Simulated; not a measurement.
**NiS (P6_3/mmc), symmetry broken, then relaxed**

Level of theory: DFT PBE, scalar-relativistic, plane waves, PAW. Settings: plane waves to 420 eV, k-mesh 12×12×4 (Γ-centred), Gaussian smearing 0.15 eV. No spin polarisation. A magnetic state may lie lower. Energies are free energies at this smearing, counted from the undisturbed cell; pressure is positive in compression.

Zero of the scan (relaxed at this level):

```
CELL_PARAMETERS angstrom
3.45051 0.00000 0.00000
-1.72525 2.98823 0.00000
0.00000 0.00000 10.37925
ATOMIC_POSITIONS crystal
Ni 0.00000 0.00000 0.00625
Ni 0.00000 0.00000 0.50625
Ni 0.00000 0.00000 0.25625
Ni 0.00000 0.00000 0.75625
S 0.33333 0.66667 0.13125
S 0.33333 0.66667 0.63125
S 0.66667 0.33333 0.38125
S 0.66667 0.33333 0.88125
```

The atoms are displaced (Å, in the unstrained cell):

```csv
atom,ux,uy,uz
Ni1,0.078,-0.162,-0.101
Ni2,-0.003,0.137,0.044
Ni3,-0.113,0.101,0.109
Ni4,0.099,0.094,-0.188
S5,0.017,-0.123,0.222
S6,0.027,-0.077,-0.067
S7,-0.032,-0.011,0.003
S8,-0.073,0.040,-0.021
```

The atoms are then relaxed in that fixed cell.

Problem. Does the relaxation return to the undisturbed structure?

Solution. Yes (up to a choice of domain or origin): same space group and volume, and an energy 0.0 meV/atom from it. The disturbance itself cost 86.8 meV/atom. The final space group reads P6_3/mmc (tolerance 0.05 Å) and the volume changes by 0.00 %.

Final structure:

```
Ni S
1.0
     3.45051    0.00000    0.00000
    -1.72525    2.98823    0.00000
     0.00000    0.00000   10.37925
Ni S
4 4
Direct
  0.99942 0.99849 0.00625
  0.00019 0.00092 0.50625
  0.99947 0.99996 0.25625
  0.00103 0.00075 0.75624
  0.33271 0.66579 0.13126
  0.33391 0.66746 0.63125
  0.66641 0.33379 0.38125
  0.66687 0.33284 0.88125
```

The relaxation, step by step (energy from the first step):

```tsv
step	ΔE (meV/atom)	largest force component (eV/Å)	pressure (GPa)
1	0.0	1.465	n/a
2	-42.4	1.021	n/a
3	-86.5	0.059	n/a
4	-86.8	0.003	n/a
5	-86.8	0.003	n/a
```

Frames along the relaxation (Å, eV/Å):

```xyz
8
Lattice="3.451 0.000 0.000 -1.725 2.988 0.000 0.000 0.000 10.379" Properties=species:S:1:pos:R:3:forces:R:3 pbc="T T T" step=1
Ni    0.078   -0.162   -0.037   -0.168    0.577    0.628
Ni   -0.003    0.137    5.299   -0.063   -0.861   -1.050
Ni   -0.113    0.101    2.768    0.449   -1.225   -0.241
Ni    0.099    0.094    7.661   -0.169   -0.522    1.465
S     0.017    1.869    1.584   -0.266    1.012   -1.417
S     0.027    1.915    6.485   -0.005    1.464    0.288
S     1.693    0.986    3.961   -0.267    0.389    0.453
S     1.653    1.036    9.126    0.489   -0.835   -0.126
8
Lattice="3.451 0.000 0.000 -1.725 2.988 0.000 0.000 0.000 10.379" Properties=species:S:1:pos:R:3:forces:R:3 pbc="T T T" step=2
Ni    0.070   -0.150   -0.018   -0.190    0.452    0.617
Ni   -0.009    0.131    5.295   -0.047   -0.633   -0.701
Ni   -0.107    0.087    2.712    0.325   -0.812   -0.113
Ni    0.094    0.089    7.729   -0.173   -0.380    0.913
S     0.003    1.895    1.489   -0.181    0.633   -0.883
S     0.023    1.939    6.527    0.020    1.021    0.111
S     1.688    0.986    3.945   -0.182    0.355    0.333
S     1.688    1.000    9.168    0.428   -0.637   -0.276
8
Lattice="3.451 0.000 0.000 -1.725 2.988 0.000 0.000 0.000 10.379" Properties=species:S:1:pos:R:3:forces:R:3 pbc="T T T" step=3
Ni    0.004   -0.040    0.066    0.002    0.020   -0.014
Ni   -0.004    0.019    5.255   -0.021   -0.006   -0.004
Ni   -0.012    0.004    2.659   -0.018   -0.014    0.009
Ni    0.018    0.025    7.847   -0.010   -0.051    0.017
S    -0.005    1.970    1.364    0.006    0.030   -0.016
S     0.005    2.008    6.553   -0.001    0.016   -0.012
S     1.706    1.010    3.957    0.059   -0.025    0.005
S     1.739    0.981    9.145   -0.016    0.030    0.015
8
Lattice="3.451 0.000 0.000 -1.725 2.988 0.000 0.000 0.000 10.379" Properties=species:S:1:pos:R:3:forces:R:3 pbc="T T T" step=4
Ni    0.001   -0.005    0.065    0.000    0.003    0.000
Ni   -0.001    0.003    5.255    0.000   -0.001    0.000
Ni   -0.002    0.000    2.660    0.000   -0.001    0.000
Ni    0.002    0.002    7.849   -0.002   -0.003    0.001
S    -0.001    1.990    1.362    0.001    0.003   -0.001
S     0.001    1.995    6.552    0.000   -0.001    0.000
S     1.724    0.997    3.957    0.002   -0.001    0.000
S     1.727    0.995    9.147   -0.001    0.002    0.000
8
Lattice="3.451 0.000 0.000 -1.725 2.988 0.000 0.000 0.000 10.379" Properties=species:S:1:pos:R:3:forces:R:3 pbc="T T T" step=5
Ni    0.001   -0.005    0.065    0.000    0.003    0.000
Ni   -0.001    0.003    5.255    0.000   -0.001    0.000
Ni   -0.002    0.000    2.660    0.000   -0.001    0.000
Ni    0.002    0.002    7.849   -0.002   -0.003    0.001
S    -0.001    1.990    1.362    0.001    0.003   -0.001
S     0.001    1.995    6.552    0.000   -0.001    0.000
S     1.724    0.997    3.957    0.002   -0.001    0.000
S     1.727    0.995    9.147   -0.001    0.002    0.000
```

Cost: 3 runs of about 16 core-minutes in all, on Arm Neoverse V2 (shared hosts).